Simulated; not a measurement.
## IrPt under changes of volume

One of the cells (15.111 Å³/atom); the others are scaled copies at fixed shape and fractional positions:

```
Pt Ir
1.0
     1.39242    0.80392    4.49970
    -1.39242    0.80392    4.49970
     0.00000   -1.60783    4.49970
Pt Ir
1 1
Direct
  0.50000 0.50000 0.50000
  0.00000 0.00000 0.00000
```

The cell comes from a database or a generator and needn't be the stable form of this composition.

```yaml
Program: an electronic-structure code
Functional: PBEsol
Potentials_or_basis: built-in PAW
Cutoff: "420 eV (not typed: the program's choice for these potentials)"
k_mesh: 11 × 11 × 11
Occupations: fermi-dirac, width 0.05 eV
Spin: no spin polarisation
```

| volume (Å³/atom) | energy over the lowest point (meV/atom) | pressure (GPa) |
| --- | --- | --- |
| 14.204 | 8.09 | 8.2 |
| 14.506 | 0.00 | 0.7 |
| 14.809 | 5.24 | -5.9 |
| 15.111 | 22.19 | -11.7 |
| 15.413 | ? | ? |
| 15.715 | 85.67 | -21.3 |
| 16.017 | 129.79 | -25.2 |

**Question.** What does the run at 15.413 Å³/atom give?

**Answer.** Energy over the lowest point 49.42 meV/atom; pressure -16.8 GPa.

Worked out: A Birch-Murnaghan fit of order 3 (a polynomial in V^(-2/3)) to the other rows has its minimum at 14.53 Å³/atom with B0 = V·E''(V) = 336 GPa and B' = 5.2 at fixed shape and positions, which overstates the stiffness. It gives 49.42 meV/atom at 15.413 Å³/atom, against the run's 49.42, and -dE/dV = -16.9 GPa, against -16.8.

Energies are extrapolated to zero smearing.

Caveats: the PAW data sets come from PBE, with cores solved anew for the run's functional, which leaves a small shift of forces and pressure.

Time and hardware: 7 timed runs behind this (PBEsol single point; inputs of 2 atoms) took 4.2 to 7.1 s of wall time each (median 4.6 s), on 2 threads of Intel Xeon at 2.5 GHz (Skylake/Cascade Lake). Launch command: `dft run input.yaml --threads 2 --pin off --max-ram 5632MiB --backend cpu --events-out ev --progress --plain --runs-dir out`. The hosts were shared, and the program was a development build.
